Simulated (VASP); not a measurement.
# Ti3Sb (Pm-3n) in VASP: a series of runs

Runs on Ti3Sb. Level: PBE. Tasks: single point.

All numbers are computed with VASP 6.6.1; they aren't measurements. Logs are shortened: lines on timing, memory, paths and dates and some standing lists are left out, and cuts for length are marked.

## Step 1: The structure

Symmetry: Pm-3n, No. 223, cubic system. The conventional cell has a = 5.231 Å, b = 5.231 Å, c = 5.231 Å, α = 90.00°, β = 90.00°, γ = 90.00°. Around Ti (site symmetry -4m2) lie 2 Ti at 2.62 Å and 4 Sb at 2.92 Å. Around Sb (site symmetry m-3) lie 12 Ti at 2.92 Å.

The cell comes from a database or a generator and needn't be the stable form of this composition.

## Step 2: Single point, PBE, collinear spin, typed start

Contents of INCAR:

```
SYSTEM = Ti3Sb
  ALGO = Normal
  EDIFF = 1E-6
  ENCUT = 520
  GGA = PE
  ISIF = 2
  ISMEAR = 0
  ISPIN = 2
  LASPH = .TRUE.
  LCHARG = .FALSE.
  LMAXMIX = 4
  LORBIT = 11
  LREAL = .FALSE.
  LWAVE = .FALSE.
  MAGMOM = 1 1 1 1 1 1 0 0
  NBANDS = 55
  NELM = 150
  PREC = Accurate
  SIGMA = 0.1
```

Contents of KPOINTS:

```
k-points
0
G
  4 4 4
  0 0 0
```

Contents of POSCAR:

```
Ti3Sb
1.0
    5.2309589400      0.0000000000      0.0000000000
    0.0000000000      5.2309589400      0.0000000000
    0.0000000000      0.0000000000      5.2309589400
Ti Sb
6 2
Direct
    0.5000000000      0.2500000000      0.0000000000
    0.5000000000      0.7500000000      0.0000000000
    0.2500000000      0.0000000000      0.5000000000
    0.7500000000      0.0000000000      0.5000000000
    0.0000000000      0.5000000000      0.2500000000
    0.0000000000      0.5000000000      0.7500000000
    0.5000000000      0.5000000000      0.5000000000
    0.0000000000      0.0000000000      0.0000000000
```

Potentials or basis: VASP PAW PBE potentials, release 64 (Ti_sv, Sb).

The run is started by

```
$ cat potpaw_PBE.64/Ti_sv/POTCAR potpaw_PBE.64/Sb/POTCAR > POTCAR
$ mpirun -np 1 vasp_std > vasp.out
```

OUTCAR:

```text
SYSTEM = Ti3Sb
   EDIFF = 1E-6
   ENCUT = 520
   GGA = PE
   ISIF = 2
   ISMEAR = 0
   ISPIN = 2
   LASPH = .TRUE.
   LORBIT = 11
   LREAL = .FALSE.
   NELM = 150
   PREC = Accurate

 ion  position               nearest neighbor table
   1  0.500  0.250  0.000-   2 2.62   2 2.62   8 2.92   7 2.92   7 2.92   8 2.92
   2  0.500  0.750  0.000-   1 2.62   1 2.62   8 2.92   7 2.92   7 2.92   8 2.92
   3  0.250  0.000  0.500-   4 2.62   4 2.62   8 2.92   8 2.92   7 2.92   7 2.92
   4  0.750  0.000  0.500-   3 2.62   3 2.62   8 2.92   8 2.92   7 2.92   7 2.92
   5  0.000  0.500  0.250-   6 2.62   6 2.62   8 2.92   7 2.92   8 2.92   7 2.92
   6  0.000  0.500  0.750-   5 2.62   5 2.62   8 2.92   7 2.92   8 2.92   7 2.92
   7  0.500  0.500  0.500-   1 2.92   2 2.92   3 2.92   4 2.92   5 2.92   6 2.92   1 2.92   2 2.92
                             3 2.92   4 2.92   5 2.92   6 2.92
   8  0.000  0.000  0.000-   1 2.92   2 2.92   3 2.92   4 2.92   5 2.92   6 2.92   3 2.92   4 2.92
                             5 2.92   6 2.92   1 2.92   2 2.92

  LATTYP: Found a simple cubic cell.
 ALAT       =     5.2309589400

  Lattice vectors:

 A1 = (   5.2309589400,   0.0000000000,   0.0000000000)
 A2 = (   0.0000000000,   5.2309589400,   0.0000000000)
 A3 = (   0.0000000000,   0.0000000000,   5.2309589400)

Analysis of symmetry for initial positions (statically):
=====================================================================
 Subroutine PRICEL returns:
 Original cell was already a primitive cell.

 Routine SETGRP: Setting up the symmetry group for a
 simple cubic supercell.

 Subroutine GETGRP returns: Found 48 space group operations
 (whereof 24 operations were pure point group operations)
 out of a pool of 48 trial point group operations.

The static configuration has the point symmetry T_h .
 The point group associated with its full space group is O_h .

Analysis of symmetry for dynamics (positions and initial velocities):
=====================================================================
 Subroutine PRICEL returns:
 Original cell was already a primitive cell.

 Routine SETGRP: Setting up the symmetry group for a
 simple cubic supercell.

 Subroutine GETGRP returns: Found 48 space group operations
 (whereof 24 operations were pure point group operations)
 out of a pool of 48 trial point group operations.

The dynamic configuration has the point symmetry T_h .
 The point group associated with its full space group is O_h .

Analysis of structural, dynamic, and magnetic symmetry:
[... 154 lines left out ...]
  ext. energy  EPLUGINS =         0.00000000
  ---------------------------------------------------
  free energy    TOTEN  =       -58.33669397 eV

  energy without entropy =      -58.25684650  energy(sigma->0) =      -58.29677023

 E-fermi :   9.5352     XC(G=0): -11.5374

 val. band max:        9.5027100340   @ k =   0.5000   0.2500   0.0000
 cond. band min:       9.5586942475   @ k =   0.2500   0.2500   0.0000
 fundamental gap:      0.0559842134
 Fermi energy:         9.5352127708

 spin component 1

 k-point     1 :       0.0000    0.0000    0.0000
  band No.  band energies     occupation
      1     -47.0913      1.00000
      2     -47.0528      1.00000
      3     -47.0528      1.00000
      4     -46.9345      1.00000
      5     -46.9345      1.00000
      6     -46.9345      1.00000
[... 549 lines left out ...]
     52      11.7130      0.00000
     53      11.7130      0.00000
 Fermi energy:         9.5352127708

 spin component 2

 k-point     1 :       0.0000    0.0000    0.0000
  band No.  band energies     occupation
      1     -47.0901      1.00000
      2     -47.0516      1.00000
      3     -47.0516      1.00000
      4     -46.9333      1.00000
      5     -46.9333      1.00000
      6     -46.9333      1.00000
[... 549 lines left out ...]
     52      11.7145      0.00000
     53      11.7145      0.00000
 [bands above 53 left out]

------------------------ aborting loop because EDIFF is reached ----------------------------------------

  FORCE on cell =-STRESS in cart. coord.  units (eV):
  Direction    XX          YY          ZZ          XY          YZ          ZX
  --------------------------------------------------------------------------------------
  -------------------------------------------------------------------------------------
  Total       -0.6143936     -0.6143936     -0.6143936      0.0000000     -0.0000000     -0.0000000
  in kB       -6.8772264     -6.8772264     -6.8772264      0.0000000     -0.0000000     -0.0000000
  external PRESSURE =      -6.8772264 kB  Pullay stress =       0.0000000 kB

 VOLUME and BASIS-vectors are now :
 -----------------------------------------------------------------------------
  energy-cutoff  :      520.00
  volume of cell :      143.13
      direct lattice vectors                 reciprocal lattice vectors
     5.230958940  0.000000000  0.000000000     0.191169537  0.000000000  0.000000000
     0.000000000  5.230958940  0.000000000     0.000000000  0.191169537  0.000000000
     0.000000000  0.000000000  5.230958940     0.000000000  0.000000000  0.191169537

 POSITION                                       TOTAL-FORCE (eV/Angst)
 -----------------------------------------------------------------------------------
      2.61548      1.30774      0.00000        -0.000000     -0.000000     -0.000000
      2.61548      3.92322      0.00000        -0.000000      0.000000      0.000000
      1.30774      0.00000      2.61548        -0.000000      0.000000     -0.000000
      3.92322      0.00000      2.61548         0.000000      0.000000      0.000000
      0.00000      2.61548      1.30774        -0.000000     -0.000000     -0.000000
      0.00000      2.61548      3.92322         0.000000      0.000000      0.000000
      2.61548      2.61548      2.61548        -0.000000     -0.000000     -0.000000
      0.00000      0.00000      0.00000        -0.000000     -0.000000     -0.000000
 -----------------------------------------------------------------------------------
    total drift:                                0.000000     -0.000000      0.000000

  FREE ENERGIE OF THE ION-ELECTRON SYSTEM (eV)
  ---------------------------------------------------
  free  energy   TOTEN  =       -58.3366939663 eV

  energy  without entropy=      -58.2568465011  energy(sigma->0) =      -58.29677023

 total charge

# of ion       s       p       d       tot
------------------------------------------
    1        2.196   6.109   1.977  10.282
    2        2.196   6.109   1.977  10.282
    3        2.196   6.109   1.977  10.282
    4        2.196   6.109   1.977  10.282
    5        2.196   6.109   1.977  10.282
    6        2.196   6.109   1.977  10.282
    7        1.066   1.398   0.078   2.542
    8        1.066   1.398   0.078   2.542
--------------------------------------------------
tot         15.308  39.448  12.020  66.776

 magnetization (x)

# of ion       s       p       d       tot
------------------------------------------
    1        0.000   0.000   0.001   0.001
    2        0.000   0.000   0.001   0.001
    3        0.000   0.000   0.001   0.001
    4        0.000   0.000   0.001   0.001
    5        0.000   0.000   0.001   0.001
    6        0.000   0.000   0.001   0.001
    7       -0.000  -0.000   0.000  -0.000
    8       -0.000  -0.000   0.000  -0.000
--------------------------------------------------
tot          0.000   0.000   0.007   0.008
```

OSZICAR:

```text
N       E                     dE             d eps       ncg     rms          rms(c)
DAV:   1     0.111790741663E+04    0.11179E+04   -0.38825E+04  2200   0.173E+03
DAV:   2     0.870734669994E+02   -0.10308E+04   -0.10025E+04  2200   0.552E+02
[... 13 lines left out ...]
DAV:  16    -0.583364841540E+02   -0.35167E-03   -0.10654E-03  2952   0.106E-01    0.315E-02
DAV:  17    -0.583366401336E+02   -0.15598E-03   -0.75018E-04  3072   0.901E-02    0.178E-02
DAV:  18    -0.583366862656E+02   -0.46132E-04   -0.73608E-04  2904   0.873E-02    0.114E-02
DAV:  19    -0.583366911490E+02   -0.48834E-05   -0.13438E-04  2673   0.461E-02    0.143E-02
DAV:  20    -0.583366940389E+02   -0.28899E-05   -0.35120E-05  2600   0.226E-02    0.450E-03
DAV:  21    -0.583366939663E+02    0.72559E-07   -0.21318E-06  1953   0.642E-03
   1 F= -.58336694E+02 E0= -.58296770E+02  d E =-.798475E-01  mag=     0.0068
```

It took 3.5 min on 1 thread of Intel Xeon Platinum 8259CL at 2.50GHz (Skylake/Cascade Lake), shared host; peak memory 0.34 GiB.

Results:

- Free energy: -58.3367 eV
- Pressure: -0.7 GPa
- Band gap on the k mesh: none (metal or under the smearing width)
- Net moment: 0.01 μB per cell
- Valence electrons inside the program's atomic spheres: Ti 10.28; Sb 2.54

Levels at points of the mesh, in eV from the Fermi level:
Spin up:
| k point | band 39 | band 40 | band 41 | band 42 | band 43 | band 44 |
| --- | --- | --- | --- | --- | --- | --- |
| (0.00, 0.00, 0.00) | -0.49 | -0.21 | -0.21 | -0.21 | 0.35 | 0.35 |
| (0.50, 0.00, 0.00) | -0.34 | -0.34 | -0.29 | -0.29 | -0.20 | -0.20 |
| (0.50, 0.50, 0.00) | -0.26 | 0.35 | 0.35 | 0.72 | 0.72 | 0.76 |
| (0.50, 0.50, 0.50) | 0.34 | 0.34 | 0.34 | 0.34 | 0.34 | 0.34 |
Spin down:
```tsv
k point	band 39	band 40	band 41	band 42	band 43	band 44
(0.00, 0.00, 0.00)	-0.49	-0.21	-0.21	-0.21	0.35	0.35
(0.50, 0.00, 0.00)	-0.34	-0.34	-0.28	-0.28	-0.20	-0.20
(0.50, 0.50, 0.00)	-0.26	0.35	0.35	0.72	0.72	0.76
(0.50, 0.50, 0.50)	0.34	0.34	0.34	0.34	0.34	0.34
```

## Step 3: Single point, PBE

This run uses another cell than the first one, of 17.77 Å³/atom, 0.993 times its volume.

Contents of INCAR:

```
SYSTEM = Ti3Sb
PREC = Accurate
ENCUT = 520
EDIFF = 1E-6
ISMEAR = 0
SIGMA = 0.1
LREAL = .FALSE.
LASPH = .TRUE.
NELM = 100
ALGO = Fast
ISIF = 2
LWAVE = .FALSE.
LCHARG = .TRUE.
GGA = PE
LELF = .TRUE.
LVHAR = .TRUE.
NBANDS = 51
```

Contents of KPOINTS:

```
regular mesh
0
G
  8 8 8
  0 0 0
```

Edit POSCAR of step 2 so:

```diff
@@ -2,5 +2,5 @@
 1.0
-    5.2309589400      0.0000000000      0.0000000000
-    0.0000000000      5.2309589400      0.0000000000
-    0.0000000000      0.0000000000      5.2309589400
+    5.2193830870      0.0000000000      0.0000000000
+    0.0000000000      5.2193830870      0.0000000000
+    0.0000000000      0.0000000000      5.2193830870
 Ti Sb
```

Potentials or basis: VASP PAW PBE potentials, release 64 (Ti_sv, Sb).

The run is started by

```
$ cat potpaw_PBE.64/Ti_sv/POTCAR potpaw_PBE.64/Sb/POTCAR > POTCAR
$ mpirun -np 1 vasp_std > vasp.out
```

Run time: 18 min. Hardware: 1 thread of Intel Xeon Platinum 8259CL at 2.50GHz (Skylake/Cascade Lake), shared host; peak memory 0.37 GiB.

Results (log left out):

```yaml
Free_energy: -58.3373 eV
Pressure: 0.0 GPa
Band_gap_on_the_k_mesh: none (metal or under the smearing width)
```

Levels at points of the mesh, in eV from the Fermi level:
| k point | band 38 | band 39 | band 40 | band 41 | band 42 | band 43 | band 44 | band 45 |
| --- | --- | --- | --- | --- | --- | --- | --- | --- |
| (0.00, 0.00, 0.00) | -1.28 | -0.52 | -0.24 | -0.24 | -0.24 | 0.32 | 0.32 | 1.31 |
| (0.50, 0.00, 0.00) | -0.68 | -0.37 | -0.37 | -0.31 | -0.31 | -0.24 | -0.24 | 1.42 |
| (0.50, 0.50, 0.00) | -0.42 | -0.29 | 0.31 | 0.31 | 0.69 | 0.69 | 0.73 | 0.73 |
| (0.50, 0.50, 0.50) | -0.73 | 0.31 | 0.31 | 0.31 | 0.31 | 0.31 | 0.31 | 0.45 |
